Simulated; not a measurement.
**MoP: strain and displacement**

```
CELL_PARAMETERS angstrom
3.22300 0.00000 0.00000
-1.61150 2.79120 0.00000
0.00000 0.00000 3.19100
ATOMIC_POSITIONS crystal
Mo 0.00000 0.00000 0.00000
P 0.33333 0.66667 0.50000
```

Atoms are numbered in the order listed.

The conventional cell has a = 3.223 Å, b = 3.223 Å, c = 3.191 Å, α = 90.00°, β = 90.00°, γ = 120.00°. Around Mo (atom 1) lie 6 P at 2.45 Å. P (atom 2) has 6 Mo at 2.45 Å as nearest neighbours.

The cell comes from COD entry 1539074, which wasn't checked; take it as a given geometry.

Spin polarisation is left out, and whether a magnetic state lies lower isn't shown here.

Level of theory: DFT, PBEsol, all-electron PAW with datasets made for the crystal, scalar-relativistic.

Settings: a Γ-centred 15×15×13 k mesh, Fermi–Dirac smearing of 0.08 eV, cutoff 300 eV (chosen by the program for this cell), no spin polarisation.

The unchanged cell is at -3.60 GPa.

In a metal, stresses and small energies carry noise from the k mesh.

x, y and z are the Cartesian axes of the cell as listed; fractional coordinates follow a strain, and an engineering shear is twice the off-diagonal strain component.

Task: With this change (equal xy, yz and zx engineering shear strains of -2 %), what becomes of the energy and stress and forces?

Result: Energy change +9 meV/atom; stress change (xx, yy, zz, yz, xz, xy) 0.28, 0.32, 0.34, 3.57, 3.57, 2.74 GPa, compression positive; change of the force on P2 (-0.170, -0.004, -0.023) eV/Å.

Task: With this change (equal xy, yz and zx engineering shear strains of -1 %), what becomes of the energy and stress and forces?

Result: Energy change +2 meV/atom; stress change (xx, yy, zz, yz, xz, xy) 0.07, 0.08, 0.08, 1.76, 1.76, 1.35 GPa, compression positive; change of the force on P2 (-0.079, -0.001, -0.006) eV/Å.

With equal xy, yz and zx engineering shear strains of +1 %: energy change +2 meV/atom; stress change (xx, yy, zz, yz, xz, xy) 0.07, 0.08, 0.08, -1.71, -1.71, -1.30 GPa, compression positive; change of the force on P2 (0.067, -0.001, -0.005) eV/Å.

Task: With this change (equal xy, yz and zx engineering shear strains of +2 %), what becomes of the energy and stress and forces?

Result: Energy change +8 meV/atom; stress change (xx, yy, zz, yz, xz, xy) 0.27, 0.32, 0.32, -3.37, -3.37, -2.55 GPa, compression positive; change of the force on P2 (0.123, -0.002, -0.021) eV/Å.

Cost: 5 timed runs behind this (inputs of 2 atoms) took 33 to 93 s of wall time each (median 76 s), on one thread of Arm Neoverse V2 or Intel Xeon 6975P-C (Granite Rapids). Launch command: `dft run input.yaml --threads 1 --pin off --max-ram 3072MiB --backend cpu --events-out ev --progress --plain --runs-dir out`. The hosts were shared, and the program was a development build.
